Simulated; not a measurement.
KNaCl$_{2}$: where the heat goes in a short trajectory

All numbers below come from an electronic-structure code, DFT PBE, scalar-relativistic, plane waves, PAW. Settings: plane waves to 420 eV, k-mesh 2×2×2 (shifted by 0.5, 0.5, 0.5 steps), Fermi–Dirac smearing 0.039 eV. The mesh is coarse. No spin polarisation.

16 atoms start on the lattice sites below (V = 423.3 Å³, 1.01 times the source cell's; static pressure 0.83 GPa, largest force component 0.04 eV/Å) with velocities drawn for 450 K; constant energy, fixed cell, 46 steps of 1.5 fs.

```yaml
crystal:
  lattice:
    - [-8.37301, 0.00000, 0.00000]
    - [-4.18650, 7.25124, 0.00000]
    - [-4.18650, 2.41708, -6.97258]
  atoms:
    - { symbol: K, position: [0.00000, 0.50000, 0.50000] }
    - { symbol: K, position: [0.00000, 0.00000, 0.50000] }
    - { symbol: K, position: [0.50000, 0.50000, 0.50000] }
    - { symbol: K, position: [0.50000, 0.00000, 0.50000] }
    - { symbol: Na, position: [0.50000, 0.00000, 0.00000] }
    - { symbol: Na, position: [0.50000, 0.50000, 0.00000] }
    - { symbol: Na, position: [0.00000, 0.00000, 0.00000] }
    - { symbol: Na, position: [0.00000, 0.50000, 0.00000] }
    - { symbol: Cl, position: [0.24047, 0.74047, 0.77860] }
    - { symbol: Cl, position: [0.24047, 0.24047, 0.77860] }
    - { symbol: Cl, position: [0.74047, 0.74047, 0.77860] }
    - { symbol: Cl, position: [0.74047, 0.24047, 0.77860] }
    - { symbol: Cl, position: [0.75953, 0.25953, 0.22140] }
    - { symbol: Cl, position: [0.75953, 0.75953, 0.22140] }
    - { symbol: Cl, position: [0.25953, 0.25953, 0.22140] }
    - { symbol: Cl, position: [0.25953, 0.75953, 0.22140] }
```

```
t (fs) T (K) kinetic energy (meV/atom) potential energy over the first frame (meV/atom) P with the kinetic part (GPa)
   0.0    450                       54.5                                               0.0                           1.06
   4.5    445                       53.9                                               0.6                           1.08
   9.0    429                       52.0                                               2.6                           1.12
  13.5    403                       48.8                                               5.7                           1.18
  18.0    369                       44.7                                               9.8                           1.25
  22.5    329                       39.9                                              14.6                           1.33
  27.0    286                       34.7                                              19.9                           1.41
  31.5    242                       29.3                                              25.2                           1.50
  36.0    200                       24.2                                              30.3                           1.58
  40.5    162                       19.6                                              34.9                           1.65
  45.0    131                       15.8                                              38.7                           1.71
  49.5    107                       13.0                                              41.5                           1.75
  54.0     92                       11.2                                              43.3                           1.77
  58.5     86                       10.4                                              44.1                           1.78
  63.0     87                       10.6                                              44.0                           1.78
  67.5     95                       11.5                                              43.0                           1.76
```

T counts 3N − 3 degrees of freedom. Means over every step of the second half, not only the rows shown: T = 120 K, kinetic energy 14.6 meV/atom, potential energy 40.0 meV/atom, P = 1.72 GPa.

Q: Does the potential energy follow equipartition for harmonic vibrations?

A: In a harmonic crystal each vibration holds as much potential as kinetic energy on average, here 14.6 meV/atom. The run has 40.0, a ratio of 2.74. All modes start in phase at zero potential energy, and slow ones that pass their first turning point in this window can alone give an excess; anharmonic motion or disorder setting in would add to it. At constant energy a start from the lattice sites hands about half of the kinetic energy to the potential, so T should settle near 225 K. So short a run gives a rough mean.

Q: Split the rise of pressure into the kinetic part and the rest. Can a thermal Grüneisen parameter be estimated?

A: The program counts the kinetic part as N k_B T/V = 0.06 GPa. The pressure lies 0.89 GPa over the static one in all, so the forces add 0.83 GPa. The potential energy lies far over its harmonic share. So short a run, begun with all modes in phase, can do that alone, and strong anharmonicity or disorder would add to it; no γ is drawn.

Wall time of the runs with 16 atoms in the input: PBE single point, 3.5 s; PBE dynamics run, 1.8 min. They ran on 4 threads (processor not recorded). Launch command: `dft run input.yaml --threads 4 --pin off --max-ram 5120MiB --backend cpu --events-out ev --progress --plain --runs-dir out`. The times give a sense of scale, and aren't a controlled comparison. The program was a development build.
